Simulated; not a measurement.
Input and command of a plane-wave DFT calculation:

```yaml
crystal:
  lattice:
    - [1.465732889, -3.9345770232, 0.0]
    - [1.465732889, 3.9345770232, 0.0]
    - [0.0, 0.0, 2.9285668731]
  atoms:
    - { symbol: Cr, position: [0.8547218234, 0.1452781766, 0.75] }
    - { symbol: Cr, position: [0.1452781766, 0.8547218234, 0.25] }
    - { symbol: B, position: [0.5650299496, 0.4349700504, 0.75] }
    - { symbol: B, position: [0.4349700504, 0.5650299496, 0.25] }
basis:
  ecutwfc: 500
kpoints:
  mp_grid: { grid: [16, 16, 14] }
hamiltonian:
  xc: r2scan
scf:
  occupations: { method: gaussian, width: 0.1 }
output:
  forces: true
  stress: true
  eigenvalues: true
relax:
  adjacent_minimum: "off"
  f_tol: 0.008
  max_steps: 50
  cell: { stress_tol: 0.08, p_target: -3.0 }
```

```bash
dft run input.yaml --threads 1 --pin off --max-ram 2560MiB --backend cpu --events-out ev --progress --plain --runs-dir out
```

Processor: Arm Neoverse V2, 1 thread, on a host shared with other jobs.

Problem. How long does it run, and how much memory does it take?

Solution. About 3.6 min on 1 thread of Arm Neoverse V2, with other jobs on the host, peak memory 0.82 GiB. It solves 21 bands at 584 k points (the mesh reduced by symmetry) with about 833 plane waves (on the last cell), in 29 SCF iterations over 5 ionic steps.
